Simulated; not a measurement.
Crystal: GdSe.

```
Gd Se
1.0
     0.00000    2.88550    2.88550
     2.88550    0.00000    2.88550
     2.88550    2.88550    0.00000
Gd Se
1 1
Direct
  0.00000 0.00000 0.00000
  0.50000 0.50000 0.50000
```

Base run:

```yaml
Program: an electronic-structure code
Functional: PBE
Potentials_or_basis: built-in PAW
Cutoff: "420 eV (not typed: the program's choice for these potentials)"
k_mesh: 7 × 7 × 7
Occupations: fermi-dirac, width 0.05 eV
Spin: collinear spin, ferromagnetic start
Starting_moments: "[10.5, 0.0] μB"
Fixed_moment: 10.5 μB
```

Its results: pressure 16.7 GPa; site moments Gd +7.83; Se +1.01 μB.

Task: The run is repeated on the same cell with these changes: fixed moment from 10.5 μB to 8.8 μB; moments at the start from [10.5, 0.0] to [8.8, 0.0]. What comes out?

Result: Pressure 8.1 GPa; site moments Gd +7.49; Se +0.33 μB.

Caveats: the total moment is fixed, so each spin has its own Fermi level; a cell with one magnetic atom can't hold antiferromagnetic order, which such compounds often take; the thresholds are loose for stress.

Of two timed runs behind this (PBE single point; inputs of 2 atoms), the shorter took 2.1 s of wall time and the longer 3.1 s, on 2 threads of Arm Neoverse V1. The hosts were shared, so the times are rough. The program was a development build.
